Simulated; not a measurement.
**Cs2O: do the settings matter for the field gradients?**

This input was run with an electronic-structure code:

```yaml
crystal:
  lattice:
    - [2.1279991083, 1.228600858, 6.33]
    - [-2.1279991083, 1.228600858, 6.33]
    - [0.0, -2.457201716, 6.33]
  atoms:
    - { symbol: Cs, position: [0.255787671, 0.255787671, 0.255787671] }
    - { symbol: Cs, position: [0.744212329, 0.744212329, 0.744212329] }
    - { symbol: O, position: [0.0, 0.0, 0.0] }
kpoints:
  mp_grid: { grid: [5, 5, 5] }
scf:
  occupations: { method: fermi_dirac, width: 0.02 }
  n_extra_bands: 2
hamiltonian:
  xc: pbe
  pseudopotentials: { kind: paw }
output:
  forces: true
  stress: true
  populations: true
  efg:
    quadrupole_moments_barn: { Cs: -0.00343, O: -0.02558 }
    contact_densities: true
```

It converged. Of its output the block on the nuclei alone is shown, without the SCF iterations, energies, forces and stress (one atom of each set):

```
--- PAW observables at the nuclei: V_zz in 10²¹ V/m², potentials from the cell's mean, atoms counted from 1 ---
  atom   1  Cs V_zz =    +7.040645   η = 0.0000   by run symmetry: allowed   C_q = -0.5839 MHz
            electrostatic potential = -9375.221627 V   contact ρ = 1900622.533857 e/Å³
  atom   3  O  V_zz =    +0.293268   η = 0.0000   by run symmetry: allowed   C_q = -0.1814 MHz
            electrostatic potential = -625.320467 V   contact ρ = 2159.092366 e/Å³
```

Task: Can these gradients be trusted, and how do they compare with a run on standard settings?

Result: They agree with the standard run. Against the standard input the change is `scf.n_extra_bands`: not typed → 2. A site carries the number of its first atom; V_zz in 10²¹ V/m².

```json
{"site": "Cs", "atom": "1", "V_zz standard": "7.04", "η standard": "0.00", "V_zz here": "7.04", "η here": "0.00"}
{"site": "O", "atom": "3", "V_zz standard": "0.29", "η standard": "0.00", "V_zz here": "0.29", "η here": "0.00"}
```

All printed values agree.

On the reference run: Without spin–orbit coupling (the program notes it for Cs) the gradients can shift by some per cent, and by up to a factor of two, as the program warns.

Of two timed runs behind this (inputs of 3 atoms), the shorter took 5.1 s of wall time and the longer 7 s, on one thread of Intel Xeon Platinum 8488C (Sapphire Rapids). Launch command: `dft run input.yaml --threads 1 --pin off --max-ram 2560MiB --backend cpu --events-out ev --progress --plain --runs-dir out`. The hosts were shared with other jobs. The program was a development build.
